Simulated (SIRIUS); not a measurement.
A run of SIRIUS 7.12.0 is set up as follows.

File sirius.json:

```json
{
  "control": {
    "processing_unit": "cpu",
    "verbosity": 2,
    "num_bands_to_print": 25,
    "print_forces": true,
    "print_stress": true
  },
  "parameters": {
    "electronic_structure_method": "pseudopotential",
    "xc_functionals": ["XC_GGA_X_PBE", "XC_GGA_C_PBE"],
    "gk_cutoff": 9.2,
    "pw_cutoff": 18.4,
    "ngridk": [8, 8, 8],
    "shiftk": [0, 0, 0],
    "smearing": "fermi_dirac",
    "smearing_width": 0.0018374661,
    "num_bands": 25,
    "num_mag_dims": 0,
    "num_dft_iter": 100,
    "energy_tol": 1e-08,
    "density_tol": 1e-06
  },
  "iterative_solver": {
    "type": "davidson",
    "min_tolerance": 1e-10
  },
  "mixer": {
    "type": "anderson",
    "beta": 0.7,
    "max_history": 8
  },
  "settings": {
    "tol_ne": 1e-10,
    "pseudo_grid_cutoff": 6.5
  },
  "unit_cell": {
    "lattice_vectors": [
      [-4.68140050565, 4.68140050565, 6.908217449428],
      [4.68140050565, -4.68140050565, 6.908217449428],
      [4.68140050565, 4.68140050565, -6.908217449428]
    ],
    "atom_coordinate_units": "lattice",
    "atom_types": ["Si", "O"],
    "atom_files": {
      "O": "O.json",
      "Si": "Si.json"
    },
    "atoms": {
      "Si": [
        [0.746177, 0.249916, 0.503638],
        [0.005236, -0.004868, 0.009439]
      ],
      "O": [
        [0.874695, 0.035363, 0.656943],
        [0.785663, 0.133284, 0.167708],
        [0.967207, 0.615054, 0.836923],
        [0.382067, 0.22429, 0.352373]
      ]
    }
  }
}
```

Potentials or basis: PseudoDojo 0.4.1 PBE standard (scalar relativistic).

Run with:

```console
$ upf_to_json O.upf
$ upf_to_json Si.upf
$ OMP_NUM_THREADS=4 sirius.scf --input=sirius.json --output=out.json --task=0
```

(1) Estimate the band gap on the k mesh.

(2) Estimate the pressure.

(3) Predict the largest force.

Answers

(1) 5.89 eV.

(2) 5.9 GPa.

(3) 2.749 eV/Å.

Time and hardware: the PBE single point behind this (6 atoms in its input) needed 7.9 min (wall time) on 4 threads of AMD EPYC 7B13 (Zen 3). The host was shared with other jobs.
